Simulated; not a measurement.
The cell is COD entry 9011022, as deposited and not checked against the literature; nothing was relaxed.

AgBiSe₂: DFT, PBE, all-electron PAW with datasets made for the crystal, scalar-relativistic.

```yaml
crystal:
  lattice:
    - [2.0823164642, 1.2022259711, 6.5975050378]
    - [-2.0823164642, 1.2022259711, 6.5975050378]
    - [0.0, -2.4044519423, 6.5975050378]
  atoms:
    - { symbol: Ag, position: [0.0, 0.0, 0.0] }
    - { symbol: Bi, position: [0.5, 0.5, 0.5] }
    - { symbol: Se, position: [0.74, 0.74, 0.74] }
    - { symbol: Se, position: [0.26, 0.26, 0.26] }
kpoints:
  mp_grid: { grid: [7, 7, 7] }
  band_path:
    path:
      - [0.0, 0.0, 0.0]
      - [0.5, 0.5, 0.5]
      - [0.8111961944, 0.1888038056, 0.5]
      - [0.5, -0.1888038056, 0.1888038056]
      - [0.5, 0.0, 0.0]
      - [0.0, 0.0, 0.0]
      - [0.3444019028, -0.3444019028, 0.0]
      - [0.6555980972, 0.0, 0.3444019028]
      - [0.5, 0.0, 0.5]
    npoints: 8
scf:
  occupations: { method: fermi_dirac, width: 0.01 }
hamiltonian:
  xc: pbe
  pseudopotentials: { kind: all_electron, datasets: crystal }
output:
  forces: true
  stress: true
  eigenvalues: true
  efg: { contact_densities: true }
```

Output:

```
basis.fft_grid_basis auto: the FFT boxes are laid along the combinations [[1, 0, -1], [0, 1, -1], [0, 0, 1]] of the cell's own vectors, 4.165, 4.165 and 7.022 Å long. The dense box has 24×24×40 points. Along the cell's own vectors, as sized, it would have 40×40×40, 2.78 times as many. Of the 12 symmetry operations that the crystal satisfies within crystal.symmetry.tolerance (time reversal apart; of a slab, those that keep its plane) the dense box along the cell's own vectors carries 12, and the one as laid loses 8 of those. basis.fft_grid_basis: typed keeps the cell's own vectors: state it where this run's energies or levels are differenced outside the engine with another run's, or held beside a run that keeps those vectors.
hamiltonian.pseudopotentials.datasets: crystal makes datasets for this crystal and solves the spheres of its atoms anew in each pass: cutoff 260.0 eV, the density's 1040.0 eV; for an error of 0.50 meV an atom under PBE, 2.0 meV for the cell; an energy difference from a run of another recipe may be off by several times the error for the cell, under r2SCAN by more, where some 0.1 meV an atom stays at smaller errors; Se in spheres of 1.376 Å, 6 of its electrons in bands; Ag in spheres of 1.376 Å, 11 of its electrons in bands, 8 on its site; Bi in spheres of 1.376 Å, 15 of its electrons in bands; only band paths and densities of states list, in semicore columns, the levels of the semicore shells that are solved separately: 4s of Ag, 4p of Ag
Ag, Bi: output.efg is read without spin–orbit coupling, which moves field gradients at and beside such atoms by some per cent and up to a factor of two; PAW files take it under magnetization.noncollinear and magnetization.spin_orbit
Engine: dft
Pseudopotentials: kind: all_electron
Pseudopotential: Ag, paw, valence charge 19, recommended cutoff 260 eV (normal), Koelling and Harmon's equation, gaussian nucleus
Pseudopotential: Bi, paw, valence charge 15, recommended cutoff 260 eV (normal), Koelling and Harmon's equation, gaussian nucleus
Pseudopotential: Se, paw, valence charge 6, recommended cutoff 260 eV (normal), Koelling and Harmon's equation, gaussian nucleus
Functional definition: PBE
  parameter kappa = 0.804
  parameter beta = 0.06672455060314922
  exchange = pbe_x(kappa = kappa, mu = beta*pi^2/3)
  correlation = pbe_c(beta = beta)
Crystal: 4 atoms, lattice volume = 99.098 Å³
Basis set: ecut = 260 eV, 959 PW (Γ), FFT grids on a1−a3, a2−a3, a3, exchange–correlation on 48×48×80 points (8 copies of the dense FFT grid, shifted against one another)
Bands: 23, of which v1, the nominal top of the filled ones, is band 19 counted from 1 (18 counted from 0)
Symmetry: 12 space group operations
Space group: R-3m (ITA 166), of the structure as read, at distance tolerance 4.6e-5 Å
k-points: 44 of 343
Non-local potential: Ag, projectors of the file, l = 0: 1, l = 1: 1, l = 2: 2
Non-local potential: Bi, projectors of the file, l = 0: 1, l = 1: 1, l = 2: 2
Non-local potential: Se, projectors of the file, l = 0: 1, l = 1: 1
PAW form: soft (Blöchl's): semilocal exchange-correlation on the pseudo side does not see the compensation charge
PAW one-centre angular grid: Ag, 590 points (default); XC on its mesh's 1875 points in the sphere
PAW one-centre angular grid: Bi, 590 points (default); XC on its mesh's 1809 points in the sphere
PAW one-centre angular grid: Se, 110 points (default); XC on its mesh's 1903 points in the sphere
Initial density: superposition of atomic densities (neutral atoms: chi_scale 0, normalization atom)
Initial wavefunctions: pseudopotential atomic-orbital guess
Functional: x = pbe(κ = 0.804, μ = 0.2195149727645171), c = pbe(β = 0.06672455060314922)
iter 1 solved again at ethr=6.29e-3 eV; its pass at ethr=1.00e-1 eV (dr2=2.39e0 eV) is discarded
SCF iter   1: F=—  HF=-862615.268222 eV  |F-HF|=—  |Δ(HF+E_count)|=         —  Δρ=3.31e-2  dr2=2.55e0  ethr=6.29e-3  ⟨swp⟩=4.8  Hψ=4936  notcnv=0
preconditioner: auto → Resta (q_TF=auto, 2.325 Å⁻¹)  ε∞=4.6  [insulator: Δε(μ)=0.623 eV  Ē_g=12.162 eV  σ=0.010 eV  W_gap=1.00  n_scr=22 (ndim 8)  ℏωp=23.0 eV  f_vac=0.000  D(μ)=0.00/eV (n_scr^D=0)  ε∞_Penn≈4.6]
iter 2 solved again at ethr=6.14e-4 eV; its pass at ethr=6.29e-3 eV (dr2=2.33e-1 eV) is discarded
SCF iter   2: F=—  HF=-862614.636371 eV  |F-HF|=—  |Δ(HF+E_count)|=   6.32e-1  Δρ=1.18e-2  dr2=2.27e-1  ethr=6.14e-4  ⟨swp⟩=2.4  Hψ=4581  notcnv=0  defer=4
SCF iter   3: F=—  HF=-862614.578202 eV  |F-HF|=—  |Δ(HF+E_count)|=   5.82e-2  Δρ=4.89e-3  dr2=2.35e-2  ethr=5.98e-4  ⟨swp⟩=3.5  Hψ=2234  notcnv=0  defer=5
SCF iter   4: F=—  HF=-862614.583696 eV  |F-HF|=—  |Δ(HF+E_count)|=   5.49e-3  Δρ=3.14e-3  dr2=1.28e-2  ethr=6.20e-5  ⟨swp⟩=3.5  Hψ=2746  notcnv=0  defer=4
SCF iter   5: F=—  HF=-862614.583129 eV  |F-HF|=—  |Δ(HF+E_count)|=   5.67e-4  Δρ=8.18e-4  dr2=6.50e-4  ethr=3.36e-5  ⟨swp⟩=3.3  Hψ=2358  notcnv=0  defer=3
SCF iter   6: F=—  HF=-862614.583108 eV  |F-HF|=—  |Δ(HF+E_count)|=   2.06e-5  Δρ=3.79e-4  dr2=1.31e-4  ethr=1.71e-6  ⟨swp⟩=3.2  Hψ=2425  notcnv=0  defer=3
SCF iter   7: F=—  HF=-862614.583104 eV  |F-HF|=—  |Δ(HF+E_count)|=   4.43e-6  Δρ=9.08e-5  dr2=9.26e-6  ethr=3.44e-7  ⟨swp⟩=3.0  Hψ=2517  notcnv=0  defer=1
SCF iter   8: F=—  HF=-862614.583104 eV  |F-HF|=—  |Δ(HF+E_count)|=   5.38e-7  Δρ=3.99e-5  dr2=2.24e-6  ethr=2.44e-8  ⟨swp⟩=3.0  Hψ=2163  notcnv=0
SCF iter   9: F=—  HF=-862614.583104 eV  |F-HF|=—  |Δ(HF+E_count)|=   2.12e-7  Δρ=1.55e-5  dr2=2.69e-7  ethr=5.88e-9  ⟨swp⟩=3.0  Hψ=2416  notcnv=0
SCF iter  10: F=—  HF=-862614.583104 eV  |F-HF|=—  |Δ(HF+E_count)|=   9.08e-9  Δρ=8.37e-6  dr2=8.18e-8  ethr=7.07e-10  ⟨swp⟩=2.0  Hψ=1849  notcnv=0
SCF iter  11: F=-862614.583114 eV  HF=-862614.583114 eV  |F-HF|=1.04e-7  |Δ(HF+E_count)|=   9.65e-6  Δρ=1.17e-5  dr2=1.96e-8  ethr=2.15e-10  ⟨swp⟩=3.0  Hψ=2324  notcnv=0
SCF 1 converged in 11 iterations: F = -862614.583121 eV  dr2 = 1.96e-8
  Residual-converged pass: ⟨swp⟩=3.0  Hψ=2171  notcnv=0  max |occ|·‖R‖ = 6.6e-6 eV (tolerance 6.7e-6 eV)  dr2=1.99e-8  dr2_onsite=5.95e-8  max |Δocc| = 9.8e-14
  greatest PAW one-centre occupation: 0.987 electrons in one spin orbital (limit 2), on the Bi atom at site 1 (counted from 0), in its partial waves of l = 2
NSCF: frozen V_eff on 65 k-points
SCF converged after 11 iterations
Free energy (F): -862614.583121 eV
Harris-Foulkes:  -862614.583121 eV  (|F-HF|=1.04e-7)
Internal energy: -862614.583121 eV  (E = F + TS)
E sigma→0 (E₀):  -862614.583121 eV
Past the cutoff: the bands carry plane waves up to 1.75 times it, of which those up to 1.5 times it add -0.000185 eV an atom, each by itself; the spheres take 0.000292 eV an atom off the energy for waves past 1.75 times it
By the cutoff:   a pressure is off by up to 0.006 GPa (1.2 times the spheres' own share and the shells' term, over an atom's volume, and 0.004 GPa: a bound that held against runs at twice the plane waves)
Past the cutoffs: a stress includes 0.0008 GPa for waves and charges beyond them, in addition to the slope of what the spheres take
In the spheres:  the bands' charges fall short by 4.1e-7 e at most (sound up to 1e-3), those of shells solved beside the bands by 3.0e-7 e (sound up to 5e-4)
Fermi energy:    12.586178 eV
--- Per-component energies (eV) ---
  The terms above E_closure are by the made datasets' own strengths, without shells solved beside the bands.
--- Forces (eV/Å), atoms counted from 1 ---
  atom   1  Ag     0.00000000    -0.00000000    -0.00000000
  atom   2  Bi     0.00000000     0.00000000    -0.00000000
  atom   3  Se    -0.00000000    -0.00000000     0.65508954
  atom   4  Se     0.00000000     0.00000000    -0.65508954
  max |Σ_I F_I| component: 4.63e-18 eV/Å
--- Stress (GPa, compression-positive) ---
        0.837881       0.000000       0.000000
        0.000000       0.837881       0.000000
        0.000000       0.000000      -0.456993
  P = ⅓ Tr σ = 0.4063 GPa (4.063 kbar)
  It holds what live shells' own plane waves past their cutoff add
--- PAW observables at the nuclei: V_zz in 10²¹ V/m², potentials from the cell's mean, atoms counted from 1 ---
  atom   1  Ag V_zz =    +1.143942   η = 0.0000   by run symmetry: allowed
            electrostatic potential = -7477.565184 V   contact ρ = 948380.526183 e/Å³
  atom   2  Bi V_zz =    +0.412934   η = 0.0000   by run symmetry: allowed
            electrostatic potential = -17829.164259 V   contact ρ = 17894174.862375 e/Å³
  atom   3  Se V_zz =    +3.657473   η = 0.0000   by run symmetry: allowed
            electrostatic potential = -4713.238111 V   contact ρ = 262961.830689 e/Å³
  atom   4  Se V_zz =    +3.657473   η = 0.0000   by run symmetry: allowed
            electrostatic potential = -4713.238111 V   contact ρ = 262961.830689 e/Å³
--- Band table (eV; the first three rows and the last of 44) ---
  k-point 0: bands = ["-10.8616", "-10.8616", "-10.8540", "-10.8420", "-10.8420", "-1.7177", "-0.1787", "2.3786", "7.9246", "7.9246", "8.3508", "8.8325", "8.8325", "10.0832", "10.4456", "10.7001", "10.7001", "12.0802", "12.0802", "13.5070"]
  k-point 1: bands = ["-10.8627", "-10.8571", "-10.8513", "-10.8450", "-10.8426", "-1.5501", "-0.1432", "2.3687", "7.7774", "7.9556", "8.1884", "8.7404", "8.7835", "9.4255", "10.4236", "10.6508", "10.8160", "11.6098", "11.7338", "13.4209"]
  k-point 2: bands = ["-10.8663", "-10.8515", "-10.8470", "-10.8445", "-10.8440", "-1.0900", "-0.0681", "2.2042", "7.6491", "7.8208", "7.9696", "8.3999", "8.7831", "9.1596", "9.2895", "10.5016", "10.7240", "10.9206", "11.7072", "13.8410"]
  k-point 43: bands = ["-10.8627", "-10.8571", "-10.8513", "-10.8450", "-10.8426", "-1.2547", "-0.6798", "2.7377", "7.9007", "7.9677", "8.0642", "8.6711", "8.7705", "9.4347", "10.0945", "10.4415", "10.6314", "11.9574", "12.2759", "13.7244"]
```

Time and hardware: the run behind this (4 atoms in its input) took 30 s of wall time on one thread (processor not recorded). The program was a development build.
